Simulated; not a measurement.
# GaN with Sn replacing Ga: Gradients around a point defect

Defect: Sn replacing Ga, cell charge +1, 48 atoms; a supercell of GaN (wurtzite type, P6_3mc) built from a COD entry (the entry's cell lengths or inner coordinates differ somewhat from later room-temperature determinations), with all atoms left at the host's positions.

```
Sn Ga N
1.0
     6.36000    0.00000    0.00000
    -4.77000    8.26188    0.00000
     0.00000    0.00000   10.33200
Sn Ga N
1 23 24
Direct
  0.16667 0.22222 0.00000
  0.16667 0.22222 0.50000
  0.16667 0.55556 0.00000
  0.16667 0.55556 0.50000
  0.16667 0.88889 0.00000
  0.16667 0.88889 0.50000
  0.66667 0.22222 0.00000
  0.66667 0.22222 0.50000
  0.66667 0.55556 0.00000
  0.66667 0.55556 0.50000
  0.66667 0.88889 0.00000
  0.66667 0.88889 0.50000
  0.33333 0.11111 0.25000
  0.33333 0.11111 0.75000
  0.33333 0.44444 0.25000
  0.33333 0.44444 0.75000
  0.33333 0.77778 0.25000
  0.33333 0.77778 0.75000
  0.83333 0.11111 0.25000
  0.83333 0.11111 0.75000
  0.83333 0.44444 0.25000
  0.83333 0.44444 0.75000
  0.83333 0.77778 0.25000
  0.83333 0.77778 0.75000
  0.16667 0.22222 0.18750
  0.16667 0.22222 0.68750
  0.16667 0.55556 0.18750
  0.16667 0.55556 0.68750
  0.16667 0.88889 0.18750
  0.16667 0.88889 0.68750
  0.66667 0.22222 0.18750
  0.66667 0.22222 0.68750
  0.66667 0.55556 0.18750
  0.66667 0.55556 0.68750
  0.66667 0.88889 0.18750
  0.66667 0.88889 0.68750
  0.33333 0.11111 0.43750
  0.33333 0.11111 0.93750
  0.33333 0.44444 0.43750
  0.33333 0.44444 0.93750
  0.33333 0.77778 0.43750
  0.33333 0.77778 0.93750
  0.83333 0.11111 0.43750
  0.83333 0.11111 0.93750
  0.83333 0.44444 0.43750
  0.83333 0.44444 0.93750
  0.83333 0.77778 0.43750
  0.83333 0.77778 0.93750
```

Sites (sets of like atoms) are named by element and the number of their first atom in this list.

The defect sits at fractional position (0.1667, 0.2222, 0.0000).

The numbers come from a DFT calculation (PBE, plane waves and PAW, scalar-relativistic, 420 eV cutoff, Γ-centred 4×3×2 k-points, Fermi–Dirac smearing 0.01 eV, cell charge +1).

Conventions: |V_zz| ≥ |V_yy| ≥ |V_xx|, η = (V_xx − V_yy)/V_zz, C_Q = eQV_zz/h.

Moments used: Q(14N) = 20.44 mb; Q(69Ga) = 171.0 mb. A dash for C_Q marks nuclei without such a moment.

The last gradient column comes from a run on the pure host: its own cell of 4 atoms at the same lattice, PBE, 12×12×7 k-points, atoms as given. Small differences can come from the two k-meshes. Its pressure is 7 GPa.

Task: What gradients do the nuclei at and around the defect feel?

Result: The run is not spin-polarised.

| site | atoms alike | distance (Å) | V_zz (10²¹ V/m²) | η | C_Q (MHz) | V_zz (η) in the pure host |
| --- | --- | --- | --- | --- | --- | --- |
| Sn | 1 | 0.00 | -1.04 | 0.15 | – | Ga -0.24 (0.00) |
| N25 | 1 | 1.94 | 1.06 | 0.14 | 0.526 | 0.071 (0.00) |
| N40 | 1 | 1.95 | 1.00 | 0.23 | 0.496 | 0.071 (0.00) |
| N44 | 1 | 1.95 | 1.05 | 0.25 | 0.518 | 0.071 (0.00) |
| N38 | 1 | 1.95 | 1.04 | 0.26 | 0.514 | 0.071 (0.00) |
| Ga15 | 1 | 3.17 | 1.88 | 0.42 | 7.78 | -0.24 (0.00) |
| Ga16 | 1 | 3.17 | 1.69 | 0.29 | 6.97 | -0.24 (0.00) |
| Ga19 | 1 | 3.17 | 1.74 | 0.65 | 7.20 | -0.24 (0.00) |
| Ga20 | 1 | 3.17 | 1.73 | 0.25 | 7.17 | -0.24 (0.00) |
| Ga14 | 1 | 3.17 | 1.74 | 0.24 | 7.20 | -0.24 (0.00) |
| Ga8 | 1 | 6.07 | -0.19 | 0.98 | -0.793 | -0.24 (0.00) |
| N41 | 1 | 6.64 | 0.24 | 0.17 | 0.120 | 0.071 (0.00) |

The nearest sites are listed, then the nearest (where missing) and the farthest of each element, and those where the tensor moves most: 12 of 48 sites, with |V_zz| up to 1.86 on the others.

Against the pure host, among the host's own atoms, the gradient tensor moves most on Ga14 at 3.17 Å, by 1.98 along its most changed direction (V_zz from -0.24 to 1.74); on N41, the farthest listed (6.64 Å), it moves by 0.17. On N40, N44, N38, Ga15, Ga19 and Ga8 the largest value lies along another axis than in the host, so the two V_zz can't be compared directly. On Ga16, Ga20 and Ga14 the defect's part outweighs the host's, and V_zz turns sign along the same axis.

The impurity has 4 N at 1.94–1.95 Å. Its isomer shift, from the density at the nucleus and a line fitted to measured compounds (rms miss 0.12 mm/s), is 0.68 mm/s against SnO₂, with ΔE_Q = 0.09 mm/s.

The defect repeats with the cell of 48 atoms, so it feels its images. Ga8 and N41 lie about as near to a second image as to the first, so V_zz and η there (zeros too) aren't those beside a lone defect. The shape of the repeated cell lowers the symmetry of the defect's site from 3m to 1, so η and the spread among like neighbours partly reflect the cell. A uniform background compensates the cell's charge. Without spin–orbit coupling (the program notes it for Sn) the gradients can shift by some per cent, and by up to a factor of two, as the program warns. The cell keeps the host's lattice, and with the defect in it the PBE pressure is 11 GPa (in a charged cell this depends on the convention for the mean potential). The neighbours have not yet relaxed around the defect (largest force 2.3 eV/Å), and relaxing can change the values around it severalfold. Where η is near 1 the sign of V_zz means little.

Cost: of two timed runs behind this (inputs of 4 to 48 atoms), the shorter needed 19 s of wall time and the longer 2 min, on 1 to 4 threads of Arm Neoverse N1 or Arm Neoverse V1. Launch command of the longer: `dft run input.yaml --threads 4 --pin off --max-ram 8192MiB --backend cpu --events-out ev --progress --plain --runs-dir out`. The machines were shared, so the times are rough. The program was a development build.
